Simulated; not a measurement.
## Ge: the effect of functional

The system is Ge.

```
CELL_PARAMETERS angstrom
1.36863 -2.54743 0.00000
1.36863 2.54743 0.00000
0.00000 0.00000 2.64315
ATOMIC_POSITIONS crystal
Ge 0.50000 0.50000 0.00000
```

This isn't the form of Ge at room conditions, which is diamond.

The cell isn't the ideal one: volume scaled by 0.94.

Alike in all runs:

- Program: an electronic-structure code
- Task: single point
- Potentials or basis: all-electron LAPW, scalar-relativistic
- Cutoff: 261 eV (chosen from the basis error)
- Basis error allowed: 0.001 eV/atom
- k mesh: 11 × 11 × 10
- Occupations: fermi-dirac, width 0.05 eV
- Spin: no spin polarisation

```csv
functional,pressure (GPa)
LDA,-1.7
PBEsol,0.1
r2SCAN,?
```

**Question.** What does the run with functional r2SCAN give?

**Answer.** Pressure 1.2 GPa.

Cost: 3 timed runs behind this took 12 to 21 s of wall time each, on one thread of Arm Neoverse N1 or Arm Neoverse V2. The hosts were shared, and the program was a development build.
